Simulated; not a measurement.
# CaGa (Cmcm): equation of state

How stiff is CaGa in PBE, and what volume does it want? The cell is scaled to several volumes.

Everything below comes from runs of the program. Logs are shortened: lines on timing, memory, paths and dates and some standing lists are left out, and cuts for length are marked.

## Step 1: Starting point

Symmetry: Cmcm, No. 63, orthorhombic system. Conventional cell: a = 4.250 Å, b = 11.333 Å, c = 4.328 Å, α = 90.00°, β = 90.00°, γ = 90.00°. Ga (site symmetry m2m) has 2 Ga at 2.62 Å as nearest neighbours. Ca (site symmetry m2m) has 7 Ga at 3.16 to 3.29 Å as nearest neighbours.

The cell comes from a database or a generator and needn't be the stable form of this composition.

## Step 2: Single point, PBE, 24.49 Å³/atom (volume scaled by 0.94)

input.yaml

```yaml
crystal:
  lattice:
    - [2.0813759763, -5.5506422585, 0.0]
    - [2.0813759763, 5.5506422585, 0.0]
    - [0.0, 0.0, 4.2398371705]
  atoms:
    - { symbol: Ga, position: [0.93500502, 0.06499498, 0.25] }
    - { symbol: Ga, position: [0.06499498, 0.93500502, 0.75] }
    - { symbol: Ca, position: [0.64433862, 0.35566138, 0.25] }
    - { symbol: Ca, position: [0.35566138, 0.64433862, 0.75] }
hamiltonian:
  xc: pbe
  pseudopotentials: { kind: paw }
kpoints:
  mp_grid: { grid: [7, 7, 6] }
scf:
  occupations: { method: fermi_dirac, width: 0.05 }
output:
  forces: true
  stress: true
  eigenvalues: true
  write_density: true
  write_potential: true
  elf: true
  volumetric_format: npy
```

Potentials or basis: built-in PAW.

On the command line:

```console
> dft run input.yaml --threads 2 --pin off --max-ram 5120MiB --backend cpu --events-out ev --progress --plain --runs-dir out
```

The log of the run:

```text
Warning: RAYON_NUM_THREADS=2 ignored (pool sized by the plan → 2); use --threads N
Engine: dft, x86_64-unknown-linux-gnu
Pseudopotentials: kind: paw
Pseudopotential: Ga, paw, valence charge 13, recommended cutoff 420 eV (normal), Ga.paw
Pseudopotential: Ca, paw, valence charge 10, recommended cutoff 420 eV (normal), Ca.paw
Functional definition: PBE
  parameter kappa = 0.804
  parameter beta = 0.06672455060314922
  exchange = pbe_x(kappa = kappa, mu = beta*pi^2/3)
  correlation = pbe_c(beta = beta)
Crystal: 4 atoms, lattice volume = 97.965 Å³
Basis set: ecut = 420 eV, 1891 PW (Γ), exchange–correlation on 80×80×60 points (8 copies of the dense FFT grid, shifted against one another)
Bands: 28, of which v1, the nominal top of the filled ones, is band 23 counted from 1 (22 counted from 0)
Symmetry: 8 space group operations
Space group: Cmcm (ITA 63), of the structure as read, at distance tolerance 4.6e-5 Å
k-points: 64 of 294
Non-local potential: Ga, projectors of the file, l = 0: 2, l = 1: 2, l = 2: 3, l = 3: 1
Non-local potential: Ca, projectors of the file, l = 0: 3, l = 1: 2, l = 2: 2
PAW form: soft (Blöchl's): semilocal exchange-correlation on the pseudo side does not see the compensation charge
PAW one-centre angular grid: Ga, 590 points (default); XC on 64 Gauss nodes
PAW one-centre angular grid: Ca, 110 points (default); XC on 64 Gauss nodes
Initial density: superposition of atomic densities (neutral atoms: chi_scale 0, normalization atom), corrected by the library's trained network
Initial wavefunctions: pseudopotential atomic-orbital guess
Functional: x = pbe(κ = 0.804, μ = 0.2195149727645171), c = pbe(β = 0.06672455060314922)
SCF iter   1: F=—  HF=-11201.548970 eV  |F-HF|=—  |Δ(HF+E_count)|=         —  Δρ=1.71e-3  dr2=5.94e-3  ethr=1.77e-3  ⟨swp⟩=8.5  Hψ=8980  notcnv=0
preconditioner: auto → Kerker (q_TF=auto, 2.405 Å⁻¹)  [metal: Δε(μ)=0.011 eV  Ē_g=15.924 eV  σ=0.050 eV  W_gap=0.06  n_scr=26 (ndim 8)  ℏωp=24.3 eV  f_vac=0.000  D(μ)=2.15/eV (n_scr^D=12)]
SCF iter   2: F=—  HF=-11201.549092 eV  |F-HF|=—  |Δ(HF+E_count)|=   1.22e-4  Δρ=1.12e-3  dr2=2.54e-3  ethr=1.29e-5  ⟨swp⟩=2.0  Hψ=2484  notcnv=0
SCF iter   3: F=—  HF=-11201.548821 eV  |F-HF|=—  |Δ(HF+E_count)|=   2.71e-4  Δρ=4.52e-4  dr2=2.35e-4  ethr=5.52e-6  ⟨swp⟩=2.0  Hψ=2748  notcnv=0
SCF iter   4: F=—  HF=-11201.548700 eV  |F-HF|=—  |Δ(HF+E_count)|=   1.21e-4  Δρ=1.50e-4  dr2=3.03e-5  ethr=5.10e-7  ⟨swp⟩=2.0  Hψ=2748  notcnv=0
SCF iter   5: F=—  HF=-11201.548702 eV  |F-HF|=—  |Δ(HF+E_count)|=   1.71e-6  Δρ=6.17e-5  dr2=5.98e-6  ethr=6.59e-8  ⟨swp⟩=2.0  Hψ=2702  notcnv=0
SCF iter   6: F=—  HF=-11201.548702 eV  |F-HF|=—  |Δ(HF+E_count)|=   4.50e-7  Δρ=1.75e-5  dr2=6.59e-7  ethr=1.30e-8  ⟨swp⟩=2.0  Hψ=2004  notcnv=0
SCF iter   7: F=-11201.548702 eV  HF=-11201.548702 eV  |F-HF|=6.41e-9  |Δ(HF+E_count)|=   3.58e-8  Δρ=4.03e-6  dr2=2.64e-8  ethr=2.17e-10  ⟨swp⟩=6.5  Hψ=11270  notcnv=0
SCF 1 converged in 7 iterations: F = -11201.548702 eV  dr2 = 2.64e-8
SCF converged after 7 iterations
Free energy (F): -11201.548702 eV
Harris-Foulkes:  -11201.548702 eV  (|F-HF|=6.41e-9)
Internal energy: -11201.530708 eV  (E = F + TS)
E sigma→0 (E₀):  -11201.539705 eV
Entropy (-TS):   -0.017994 eV (-4.498 meV/atom)
Fermi energy:    7.993386 eV
--- Per-component energies (eV) ---
  E_band       = -376.086726
  E_kinetic    = 789.796814
  E_local      = -5679.575656  (includes V_loc(G=0)·N_el)
  E_nonlocal   = 970.304903
  E_hartree    = 2471.748081
  E_xc         = -414.843256
  E_vxc        = -461.025917  (∫ρ·V_xc dr)
  E_paw        = -5687.087359  (= ΣΔE_a)
  E_vpaw       = -939.084751  (= ΣTr[D̂ρ^β])
  E_aug_tail   = -0.000244  (compensation charges beyond the density's cutoff)
  E_ewald      = -3651.873993
  E_smearing   = -0.017994  (= −TS)
  E_closure    = -0.000000  (closes the sum)
  Σ components = -11201.548702   (vs F -11201.548702, Δ=0.00e0)
--- Forces (eV/Å), atoms counted from 1 ---
  atom   1  Ga     0.00000000     0.25713033     0.00000000
  atom   2  Ga     0.00000000    -0.25713033    -0.00000000
  atom   3  Ca     0.00000000    -0.17980203    -0.00000000
  atom   4  Ca     0.00000000     0.17980203     0.00000000
  max |Σ_I F_I| component: 0.00e0 eV/Å
--- Stress (GPa, compression-positive) ---
        2.913860      -0.000000      -0.000000
       -0.000000       4.143749       0.000000
       -0.000000       0.000000       4.362002
  P = ⅓ Tr σ = 3.8065 GPa (38.065 kbar)
--- Band table (eV; the first three rows and the last of 64) ---
  k-point 0: bands = ["-32.9590", "-32.9375", "-14.0583", "-14.0042", "-14.0027", "-13.9647", "-13.9260", "-13.9199", "-6.4633", "-6.4166", "-6.3798", "-6.3737", "-6.3139", "-6.2445", "-6.2020", "-6.1901", "-6.1568", "-6.0833", "-0.3956", "4.1089", "6.5636", "7.6986", "8.1152", "8.4110", "9.8609", "10.6599", "10.7022", "11.6102"]
  k-point 1: bands = ["-32.9571", "-32.9385", "-14.0485", "-14.0087", "-14.0009", "-13.9667", "-13.9412", "-13.9272", "-6.4785", "-6.4173", "-6.3770", "-6.3390", "-6.3230", "-6.2389", "-6.1951", "-6.1929", "-6.1885", "-6.0661", "-0.1567", "3.9918", "6.4220", "6.7532", "8.1537", "9.3810", "9.5962", "10.0942", "10.6115", "11.7057"]
  k-point 2: bands = ["-32.9523", "-32.9416", "-14.0241", "-14.0175", "-13.9924", "-13.9731", "-13.9726", "-13.9483", "-6.4809", "-6.4279", "-6.3697", "-6.3415", "-6.2971", "-6.2482", "-6.2234", "-6.1910", "-6.1562", "-6.0656", "0.5469", "3.0415", "6.1642", "7.2326", "8.3067", "8.5574", "9.0618", "9.2672", "11.3553", "11.6964"]
  k-point 63: bands = ["-32.9465", "-32.9465", "-14.0662", "-14.0662", "-13.9818", "-13.9818", "-13.9259", "-13.9259", "-6.4557", "-6.4557", "-6.3595", "-6.3595", "-6.2769", "-6.2769", "-6.2043", "-6.2043", "-6.1006", "-6.1006", "1.9083", "1.9083", "5.6338", "5.6338", "9.0316", "9.0316", "9.8659", "9.8659", "11.2615", "11.2615"]
```

Wall time 4.5 s (2 threads of AMD EPYC 7B13 (Zen 3), shared host); peak memory 0.51 GiB.

Results:

```
Free energy            : -11201.5487 eV
Pressure               : 3.8 GPa
Largest force          : 0.257 eV/Å
Band gap on the k mesh : none (metal or under the smearing width)
```

## Step 3: Single point, PBE, 25.01 Å³/atom (volume scaled by 0.96)

Edit input.yaml of step 2 so:

```diff
@@ -2,5 +2,5 @@
   lattice:
-    - [2.0813759763, -5.5506422585, 0.0]
-    - [2.0813759763, 5.5506422585, 0.0]
-    - [0.0, 0.0, 4.2398371705]
+    - [2.0960340366, -5.5897325764, 0.0]
+    - [2.0960340366, 5.5897325764, 0.0]
+    - [0.0, 0.0, 4.2696961625]
   atoms:
@@ -21,5 +21 @@
   eigenvalues: true
-  write_density: true
-  write_potential: true
-  elf: true
-  volumetric_format: npy
```

Potentials or basis: built-in PAW.

On the command line:

```console
> dft run input.yaml --threads 2 --pin off --max-ram 5120MiB --backend cpu --events-out ev --progress --plain --runs-dir out
```

It took 3.4 s on 2 threads of AMD EPYC 7B13 (Zen 3), shared host; peak memory 0.51 GiB.

The run converged. Its results:

```
Free energy            : -11201.5909 eV
Pressure               : 2.7 GPa
Largest force          : 0.217 eV/Å
Band gap on the k mesh : none (metal or under the smearing width)
```

## Step 4: Single point, PBE, 25.53 Å³/atom (volume scaled by 0.98)

Edit input.yaml of step 3 so:

```diff
@@ -2,5 +2,5 @@
   lattice:
-    - [2.0960340366, -5.5897325764, 0.0]
-    - [2.0960340366, 5.5897325764, 0.0]
-    - [0.0, 0.0, 4.2696961625]
+    - [2.1104899005, -5.6282836744, 0.0]
+    - [2.1104899005, 5.6282836744, 0.0]
+    - [0.0, 0.0, 4.2991432735]
   atoms:
```

On the command line:

```console
> dft run input.yaml --threads 2 --pin off --max-ram 5120MiB --backend cpu --events-out ev --progress --plain --runs-dir out
```

Run time: 3.8 s. Hardware: 2 threads of AMD EPYC 7B13 (Zen 3), shared host; peak memory 0.53 GiB.

It converged, with:

* Free energy: -11201.6193 eV
* Pressure: 1.7 GPa
* Largest force: 0.180 eV/Å
* Band gap on the k mesh: none (metal or under the smearing width)

## Step 5: Single point, PBE, 26.05 Å³/atom

Edit input.yaml of step 4 so:

```diff
@@ -2,5 +2,5 @@
   lattice:
-    - [2.1104899005, -5.6282836744, 0.0]
-    - [2.1104899005, 5.6282836744, 0.0]
-    - [0.0, 0.0, 4.2991432735]
+    - [2.1247504, -5.6663137718, 0.0]
+    - [2.1247504, 5.6663137718, 0.0]
+    - [0.0, 0.0, 4.32819242]
   atoms:
@@ -21 +21,5 @@
   eigenvalues: true
+  write_density: true
+  write_potential: true
+  elf: true
+  volumetric_format: npy
```

On the command line:

```console
> dft run input.yaml --threads 2 --pin off --max-ram 5120MiB --backend cpu --events-out ev --progress --plain --runs-dir out
```

Run time: 4.7 s. Hardware: 2 threads of AMD EPYC 7B13 (Zen 3), shared host; peak memory 0.54 GiB.

It converged, with:

| Property | Result |
| --- | --- |
| Free energy | -11201.6354 eV |
| Pressure | 0.8 GPa |
| Largest force | 0.146 eV/Å |
| Band gap on the k mesh | none (metal or under the smearing width) |

## Step 6: Single point, PBE, 26.58 Å³/atom (volume scaled by 1.02)

Edit input.yaml of step 5 so:

```diff
@@ -2,5 +2,5 @@
   lattice:
-    - [2.1247504, -5.6663137718, 0.0]
-    - [2.1247504, 5.6663137718, 0.0]
-    - [0.0, 0.0, 4.32819242]
+    - [2.1388220048, -5.7038401222, 0.0]
+    - [2.1388220048, 5.7038401222, 0.0]
+    - [0.0, 0.0, 4.3568567813]
   atoms:
```

Potentials or basis: built-in PAW.

On the command line:

```console
> dft run input.yaml --threads 2 --pin off --max-ram 5120MiB --backend cpu --events-out ev --progress --plain --runs-dir out
```

It took 5.1 s on 2 threads of AMD EPYC 7B13 (Zen 3), shared host; peak memory 0.53 GiB.

Results (log left out):

| Quantity | Value |
| --- | --- |
| Free energy | -11201.6403 eV |
| Pressure | 0.0 GPa |
| Largest force | 0.115 eV/Å |
| Band gap on the k mesh | none (metal or under the smearing width) |

## Step 7: Single point, PBE, 27.10 Å³/atom (volume scaled by 1.04)

Edit input.yaml of step 6 so:

```diff
@@ -2,5 +2,5 @@
   lattice:
-    - [2.1388220048, -5.7038401222, 0.0]
-    - [2.1388220048, 5.7038401222, 0.0]
-    - [0.0, 0.0, 4.3568567813]
+    - [2.1527108485, -5.7408790829, 0.0]
+    - [2.1527108485, 5.7408790829, 0.0]
+    - [0.0, 0.0, 4.3851488519]
   atoms:
@@ -21,5 +21 @@
   eigenvalues: true
-  write_density: true
-  write_potential: true
-  elf: true
-  volumetric_format: npy
```

On the command line:

```console
> dft run input.yaml --threads 2 --pin off --max-ram 5120MiB --backend cpu --events-out ev --progress --plain --runs-dir out
```

Run time: 4 s. Hardware: 2 threads of AMD EPYC 7B13 (Zen 3), shared host; peak memory 0.53 GiB.

It converged, with:

```yaml
Free_energy: -11201.6351 eV
Pressure: -0.8 GPa
Largest_force: 0.086 eV/Å
Band_gap_on_the_k_mesh: none (metal or under the smearing width)
```

## Step 8: Single point, PBE, 27.62 Å³/atom (volume scaled by 1.06)

Edit input.yaml of step 7 so:

```diff
@@ -2,5 +2,5 @@
   lattice:
-    - [2.1527108485, -5.7408790829, 0.0]
-    - [2.1527108485, 5.7408790829, 0.0]
-    - [0.0, 0.0, 4.3851488519]
+    - [2.1664227523, -5.7774461776, 0.0]
+    - [2.1664227523, 5.7774461776, 0.0]
+    - [0.0, 0.0, 4.4130804893]
   atoms:
@@ -21 +21,5 @@
   eigenvalues: true
+  write_density: true
+  write_potential: true
+  elf: true
+  volumetric_format: npy
```

On the command line:

```console
> dft run input.yaml --threads 2 --pin off --max-ram 5120MiB --backend cpu --events-out ev --progress --plain --runs-dir out
```

It took 4.8 s on 2 threads of AMD EPYC 7B13 (Zen 3), shared host; peak memory 0.54 GiB.

The run converged. Its results:

* Free energy: -11201.6210 eV
* Pressure: -1.4 GPa
* Largest force: 0.060 eV/Å
* Band gap on the k mesh: none (metal or under the smearing width)

## Step 9: Equation of state, PBE

Potentials or basis: built-in PAW.

This step only gathers the single runs of the series.

Results:

```yaml
Equilibrium_volume: 26.56 Å³/atom
Bulk_modulus_at_fixed_shape_and_positions: 39 GPa
Pressure_derivative_of_the_bulk_modulus: 4.3
```

Energy against volume, from the lowest point:
```tsv
volume (Å³/atom)	energy (meV/atom)
24.491	22.89
25.012	12.35
25.534	5.24
26.055	1.23
26.576	0.00
27.097	1.28
27.618	4.82
```

Caveat: the cell was scaled at fixed shape and fractional positions, which overstates the stiffness of a crystal with free parameters, most of all of layers and chains.
